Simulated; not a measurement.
**Structures of RbCl: which is lowest?**

Plane-wave DFT with scalar-relativistic PAW potentials, cutoff 500 eV, Γ-centred meshes chosen by cell and gap, Gaussian smearing with energies taken to zero width. Every cell was relaxed (cell and atoms) in a run of its own, within the symmetry of its start. Functional: r2SCAN.

Relaxed structures (starts from databases or built by putting these elements on another compound's sites):
A. Fm-3m, 2 atoms in the computed cell, a = 6.613 Å; sites (symmetry × multiplicity) Rb m-3m × 4, Cl m-3m × 4; start: built
B. Pm-3m, 2 atoms in the computed cell, a = 3.934 Å; sites (symmetry × multiplicity) Rb m-3m × 1, Cl m-3m × 1; start: database

Rank them by energy. Could pressure change the order?

```tsv
structure	group	E − E(lowest) (meV/atom)	V (Å³/atom)	gap on mesh (eV)
A	Fm-3m	0.0	36.16	5.55
B	Pm-3m	21.0	30.45	5.75
```

A is lowest, 21 meV/atom under B. B is denser by 5.71 Å³/atom, so pressure favours it: ΔE/ΔV, with ΔE in eV and 1 eV/Å³ = 160.2 GPa, gives about 0.6 GPa for equal enthalpy if both cells were rigid, a rough figure since the two compress differently. Other structures may lie lower than all of these, and vibrations aren't counted.

Cost: of two timed runs behind this (r2SCAN cell relaxation; inputs of 2 atoms), the shorter needed 5.5 s of wall time and the longer 7.3 s, on one thread of Arm Neoverse V2 (where recorded). Some hosts were shared, so the times are rough. The program was a development build.
